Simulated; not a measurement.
# W2B: the cost of one run

Computed with an electronic-structure code (DFT r²SCAN, scalar-relativistic, plane waves, PAW, unless a step's input says otherwise).

### 1 Starting point

Symmetry: I4/mcm, No. 140, tetragonal system. Conventional cell: a = 5.566 Å, b = 5.566 Å, c = 4.751 Å, α = 90.00°, β = 90.00°, γ = 90.00°. B (site symmetry 422) is surrounded by 2 B at 2.38 Å and 8 W at 2.38 Å. Around W (site symmetry m2m) lie 4 B at 2.38 Å and 3 W at 2.68 to 2.69 Å.

Structure file:

```cif
data_structure
_symmetry_space_group_name_H-M 'P 1'
_symmetry_Int_Tables_number 1
_cell_length_a 4.5971
_cell_length_b 4.5971
_cell_length_c 4.5971
_cell_angle_alpha 105.489
_cell_angle_beta 105.489
_cell_angle_gamma 117.767
_cell_volume 73.60
loop_
_atom_site_label
_atom_site_type_symbol
_atom_site_fract_x
_atom_site_fract_y
_atom_site_fract_z
_atom_site_occupancy
B1 B 0.25000 0.25000 0.00000 1
B2 B 0.75000 0.75000 0.00000 1
W1 W 0.67021 0.17021 0.84042 1
W2 W 0.17021 0.32979 0.50000 1
W3 W 0.32979 0.82979 0.15958 1
W4 W 0.82979 0.67021 0.50000 1
```

An earlier run at r²SCAN left this cell at 12.266 Å³/atom and 0.01 GPa (8×8×8 mesh).

The changes: atom 2 (B) moved 0.2 Å along x; strain e1 = +0.03, atoms carried along; all atoms moved at random (σ = 0.03 Å), cell strained at random (1 %).

### 2 Atom 2 (B) moved 0.2 Å along x

input.yaml reads:

```yaml
crystal:
  lattice:
    - [-2.7829302529, 2.7829302529, 2.3756791412]
    - [2.7829302529, -2.7829302529, 2.3756791412]
    - [2.7829302529, 2.7829302529, -2.3756791412]
  atoms:
    - { symbol: B, position: [0.25, 0.25, 0.0] }
    - { symbol: B, position: [0.75, 0.7859333476, 0.0359333476] }
    - { symbol: W, position: [0.6702103159, 0.1702103159, 0.8404206318] }
    - { symbol: W, position: [0.1702103159, 0.3297896841, 0.5] }
    - { symbol: W, position: [0.3297896841, 0.8297896841, 0.1595793682] }
    - { symbol: W, position: [0.8297896841, 0.6702103159, 0.5] }
basis:
  ecutwfc: 500
  ecutrho_ratio: 4
kpoints:
  mp_grid: { grid: [8, 8, 8] }
hamiltonian:
  xc: r2scan
scf:
  occupations: { method: gaussian, width: 0.05 }
output:
  forces: true
  stress: true
  eigenvalues: true
  write_density: true
  write_potential: true
  elf: true
  volumetric_format: npy
```

Run with:

```sh
$ dft run input.yaml --threads 4 --pin off --max-ram 7168MiB --backend cpu --events-out ev --progress --plain --runs-dir out
```

**Question.** How long does this run take on 4 threads of Arm Neoverse V2, shared host, and how much memory does it need?

About 29 s, with a peak of 0.78 GiB.
